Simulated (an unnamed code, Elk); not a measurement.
## Deforming MgSe

```xyz
2
Lattice="0.0000 2.7337 2.7337 2.7337 0.0000 2.7337 2.7337 2.7337 0.0000" Properties=species:S:1:pos:R:3 pbc="T T T"
Mg    0.0000    0.0000    0.0000
Se    2.7337    2.7337    2.7337
```

Atom numbers follow the list: Mg1, Se2.

Structure from Materials Project entry mp-10760 (possibly hypothetical), not relaxed further.

Theory: Elk 11.2.3 with local patches, DFT, PBE, all-electron APW+lo, Dirac cores, scalar-relativistic bands.

Settings: a Γ-centred 8×8×8 k mesh, Fermi–Dirac smearing of 0.0136 eV, R·Kmax = 8 on the mean sphere radius, lmax = 10, no spin polarisation; local orbitals for empty d or f shells were added to the species files; the unnamed code's LAPW agrees with Elk's plain run of this crystal within 0.15 eV in the gap (where the two part, Elk's levels and gaps are left out).

Semilocal functionals give too small gaps.

x, y and z are the Cartesian axes of the cell as listed; fractional coordinates follow a strain, and an engineering shear is twice the off-diagonal strain component.

Vzz stands for the principal value of largest size of the field-gradient tensor, whatever its axis.

Problem. One change gave: Vzz in 10²¹ V/m²: Mg1 0 → 0.16 (η = 0.00), Se2 0 → -3.45 (η = 0.00); gap on the k mesh 1.81 → 1.51 eV. Which change was it?
A. equal xy, yz and zx engineering shear strains of -3 %
B. z strained by -4 % at fixed volume
C. equal xy, yz and zx engineering shear strains of -2 %
D. equal xy, yz and zx engineering shear strains of +2 %
E. equal xy, yz and zx engineering shear strains of -1 %
F. equal xy, yz and zx engineering shear strains of +3 %

Solution. A. For z strained by -4 % at fixed volume: Vzz in 10²¹ V/m²: Mg1 0 → -1.01 (η = 0.00), Se2 0 → -0.82 (η = 0.00); gap on the k mesh 1.81 → 1.56 eV. For equal xy, yz and zx engineering shear strains of -1 %: Vzz in 10²¹ V/m²: Mg1 0 → 0.05 (η = 0.00), Se2 0 → -1.18 (η = 0.00); gap on the k mesh 1.81 → 1.71 eV. For equal xy, yz and zx engineering shear strains of +2 %: Vzz in 10²¹ V/m²: Mg1 0 → -0.10 (η = 0.00), Se2 0 → 2.42 (η = 0.00); gap on the k mesh 1.81 → 1.70 eV. For equal xy, yz and zx engineering shear strains of -2 %: Vzz in 10²¹ V/m²: Mg1 0 → 0.10 (η = 0.00), Se2 0 → -2.33 (η = 0.00); gap on the k mesh 1.81 → 1.61 eV. For equal xy, yz and zx engineering shear strains of +3 %: Vzz in 10²¹ V/m²: Mg1 0 → -0.15 (η = 0.00), Se2 0 → 3.66 (η = 0.00); gap on the k mesh 1.81 → 1.63 eV.

Wall times with 2 atoms in the input: unnamed code, 7.8 s on one thread (processor not recorded). Time covers all that its run computed. Some hosts were shared, so the times are rough. The unnamed code was a development build.
